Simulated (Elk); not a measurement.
# HgTe (Coloradoite): band structure with PBE

The system is HgTe (Coloradoite).

```
CELL_PARAMETERS angstrom
0.00000 3.21450 3.21450
3.21450 0.00000 3.21450
3.21450 3.21450 0.00000
ATOMIC_POSITIONS crystal
Hg 0.00000 0.00000 0.00000
Te 0.75000 0.75000 0.75000
```

```yaml
Program: Elk 11.2.3 (patched build)
Task: band structure
Functional: PBE
Potentials_or_basis: APW+lo
rgkmax: 8
k_mesh: 7 × 7 × 7
Occupations: fermi-dirac, width 0.05 eV
Spin: no spin polarisation
Band_path: G-X-W-K-G-L-U-W-L-K
tasks: "[0, 21]"
Muffin-tin_radii: Te 2.37, Hg 2.56 bohr
gmaxvr: 14
lmaxapw: 9
lmaxo: 8
nrmtscf: 1.5
nempty: 8
epspot: 1e-06
epsengy: 1e-05
maxscl: 120
tforce: yes
```

```
Band gap along the path              : none (metal or under the smearing width)
Density of states at the Fermi level : 0.08 states/eV per cell
```

Levels at the corners of the path, in eV from the Fermi level:
```
point  band 15  band 16  band 17  band 18  band 19  band 20
    Γ    -0.73    -0.04    -0.04    -0.04     4.17     4.17
    X    -5.57    -2.38    -2.38     1.86     2.42     8.24
    W    -5.67    -2.79    -2.66     3.12     4.59     5.26
    K    -5.60    -3.04    -1.99     2.21     3.98     7.03
    Γ    -0.73    -0.04    -0.04    -0.04     4.17     4.17
    L    -5.64    -1.06    -1.06     0.67     5.00     5.00
    U    -5.60    -3.04    -1.99     2.21     3.98     7.03
    W    -5.67    -2.79    -2.66     3.12     4.59     5.26
    L    -5.64    -1.06    -1.06     0.67     5.00     5.00
    K    -5.60    -3.04    -1.99     2.21     3.98     7.03
```

Run time: 28 s on 2 threads of Arm Neoverse V1 (shared host), peak memory 0.11 GiB.

Caveat: spin-orbit coupling is left out, which moves the levels of the heavy elements; some core charge leaks from the spheres.
